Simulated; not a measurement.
An input (plane waves, PAW) for MnSe that has something wrong with it:

```yaml
crystal:
  lattice:
    - [0.0, 2.6907829693, 2.6907829693]
    - [2.6907829693, 0.0, 2.6907829693]
    - [2.6907829693, 2.6907829693, 0.0]
  atoms:
    - { symbol: Mn, position: [0.0, 0.0, 0.0], spin: 5.0, spin_axis: [0.0, 0.0, 1.0] }
    - { symbol: Se, position: [0.5, 0.5, 0.5] }
basis:
  ecutwfc: "400 K"
  ecutrho_ratio: 4
kpoints:
  mp_grid: { grid: [12, 12, 12] }
hamiltonian:
  xc: pbe
scf:
  occupations: { method: gaussian, width: 0.05 }
  max_iter: 80
output:
  forces: true
  stress: true
magnetization:
  noncollinear: true
  spin_orbit: true
```

Launched as:
```sh
dft run input.yaml --threads 4 --pin off --max-ram 7168MiB --backend cpu --events-out ev --progress --plain --runs-dir out
```

**Question.** What is wrong with it?

**Answer.** A cutoff in the wrong unit. Against the sound input: basis.ecutwfc: 420 → "400 K" (the cap on iterations is only a precaution).

What the program printed:

```
Error: inconsistent input (basis.ecutwfc, kpoints): the smallest per-k basis holds n_pw = 0 plane waves (k-point 1, counted from 0 among those solved) but the deck needs at least 32 band(s) per channel, and no run solves more bands than the smallest per-k basis has plane waves; raise basis.ecutwfc until the smallest per-k basis, which caps the automatic band count, holds at least 32 plane waves
```

The input was refused before any iteration. Run time: 0.07 s on 4 threads of Arm Neoverse V2, with other jobs on the host, peak memory 0.1 GiB. The run before the change (PBE with spin–orbit coupling, 420 eV, 12×12×12 mesh) gave:

```tsv
run	P (GPa)	gap on the mesh (eV)	cell moment (μB)	largest force component (eV/Å)
sound	0.1	metal	4.61	0.000
```

The two runs also differ in their start: the sound one had the moments 4.33, 0.00 μB typed, and went on from the state of an earlier run.

The chain of runs began from a cell as deposited in COD, expanded in volume. Of that entry: the entry's cell lengths or inner coordinates differ somewhat from later room-temperature determinations.

Of that run: Only parallel moments were tried, so the real magnetic order may be another.
